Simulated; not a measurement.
The system is SiO2.

```
CELL_PARAMETERS angstrom
8.27706 0.00000 0.00000
0.00000 4.40434 2.48102
0.00000 -4.40434 2.48102
ATOMIC_POSITIONS crystal
Si 0.06267 0.65976 0.33133
Si 0.56267 0.33133 0.65976
Si 0.43733 0.65976 0.33133
Si 0.93733 0.33133 0.65976
O 0.95668 0.96807 0.53467
O 0.50000 0.39658 0.39658
O 0.04332 0.53467 0.96807
O 0.75000 0.42639 0.73877
O 0.45668 0.53467 0.96807
O 0.25000 0.73877 0.42639
O 0.54332 0.96807 0.53467
O 0.00000 0.39658 0.39658
```

The cell comes from a database or a generator and needn't be the stable form of this composition.

| Item | Value |
| --- | --- |
| Program | unnamed code |
| Task | relaxation of cell and atoms |
| Functional | PBE |
| Dispersion | D3(BJ) |
| Potentials or basis | built-in PAW |
| Cutoff | 420 eV (not typed: the program's choice for these potentials) |
| k mesh | 4 × 6 × 6 |
| Occupations | fermi-dirac, width 0.05 eV |
| Spin | no spin polarisation |

At the start: volume 15.07 Å³/atom.

Q: Where does the relaxation end?

A: It ends after 8 steps and the volume is 14.92 Å³/atom (-1.0 %); space group Ama2 (No. 40, to 0.05 Å).

The path:
| step | energy change (eV) | largest force (eV/Å) | volume (Å³) |
| --- | --- | --- | --- |
| 1 | 0.0000 | 0.2773 | 180.89 |
| 2 | -0.0195 | 0.1801 | 182.34 |
| 3 | -0.0269 | 0.0636 | 183.81 |
| 4 | -0.0526 | 0.0112 | 179.96 |
| 5 | -0.0549 | 0.0041 | 179.34 |
| 6 | -0.0504 | 0.0040 | 179.34 |
| 7 | -0.0514 | 0.0006 | 179.04 |
| 8 | -0.0504 | 0.0006 | 179.04 |

Final structure:
```cif
data_structure
_symmetry_space_group_name_H-M 'P 1'
_symmetry_Int_Tables_number 1
_cell_length_a 8.2721
_cell_length_b 5.0324
_cell_length_c 5.0324
_cell_angle_alpha 121.280
_cell_angle_beta 90.000
_cell_angle_gamma 90.000
_cell_volume 179.04
loop_
_atom_site_label
_atom_site_type_symbol
_atom_site_fract_x
_atom_site_fract_y
_atom_site_fract_z
_atom_site_occupancy
Si1 Si 0.06279 0.65933 0.33150 1
Si2 Si 0.56279 0.33150 0.65933 1
Si3 Si 0.43721 0.65933 0.33150 1
Si4 Si 0.93721 0.33150 0.65933 1
O1 O 0.95187 0.96489 0.54198 1
O2 O 0.50000 0.38241 0.38241 1
O3 O 0.04813 0.54198 0.96489 1
O4 O 0.75000 0.43845 0.74730 1
O5 O 0.45187 0.54198 0.96489 1
O6 O 0.25000 0.74730 0.43845 1
O7 O 0.54813 0.96489 0.54198 1
O8 O 0.00000 0.38241 0.38241 1
```

Caveat: the plane-wave basis is chosen anew once the cell has moved, so the energies of steps on either side of that aren't comparable; the pressure holds a Pulay correction of +0.5 GPa for the finite cutoff.

Run time: the PBE+D3(BJ) cell relaxation behind this (12 atoms in its input) needed 70 s (wall time) on 4 threads of Arm Neoverse V1, with a peak memory of 0.62 GiB. Command: `dft run input.yaml --threads 4 --pin off --max-ram 11264MiB --backend cpu --events-out ev --progress --plain --runs-dir out`. The host was shared with other jobs. The program was a development build.
